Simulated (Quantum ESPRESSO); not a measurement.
The system is NdN.

```xyz
2
Lattice="0.0000 2.5660 2.5660 2.5660 0.0000 2.5660 2.5660 2.5660 0.0000" Properties=species:S:1:pos:R:3 pbc="T T T"
Nd    2.5660    2.5660    2.5660
N     0.0000    0.0000    0.0000
```

Base run:

* Program: Quantum ESPRESSO 7.5
* Functional: PBEsol
* Potentials or basis: SSSP 1.3 efficiency PBE
* Cutoff: 816 eV
* Density cutoff: 6531 eV
* k mesh: 9 × 9 × 9
* Occupations: fermi-dirac, width 0.05 eV
* Spin: collinear spin, ferromagnetic start
* Starting moments: [3.0, 0.0] μB
* Hubbard terms: Nd f U = 5 eV

Its results: band gap on the k mesh none (metal or under the smearing width); pressure -2.6 GPa; net moment 3.00 μB per cell; site moments Nd +2.93; N -0.11 μB.

Q: After a change of settings the same cell gave: band gap on the k mesh none (metal or under the smearing width); pressure -9.9 GPa; net moment 2.99 μB per cell; site moments Nd +2.98; N -0.29 μB. Which change was it?
A. hubbard terms from Nd f U = 5 eV to Nd f U = 3 eV
B. hubbard terms from Nd f U = 5 eV to none; hubbard projectors from atomic to ortho-atomic
C. hubbard terms from Nd f U = 5 eV to Nd f U = 2 eV

A: A.

Caveats: the potentials were made for another functional, which shifts forces and pressure; the magnetic or orbital state may not be the lowest; spin-orbit coupling is left out, which moves the levels of the heavy elements.

Runs at the PBE level aren't shown here.

Wall time of the runs with 2 atoms in the input: PBEsol single point, 1.7 min; PBEsol+U single point (7 runs), 79 s to 2.5 min each. They ran on one thread of Intel Xeon 6975P-C (Granite Rapids). Launch command of the longest: `OMP_NUM_THREADS=1 pw.x -in pw.in > pw.out`. The times give a sense of scale, and aren't a controlled comparison. The hosts were shared with other jobs, which can slow a run.
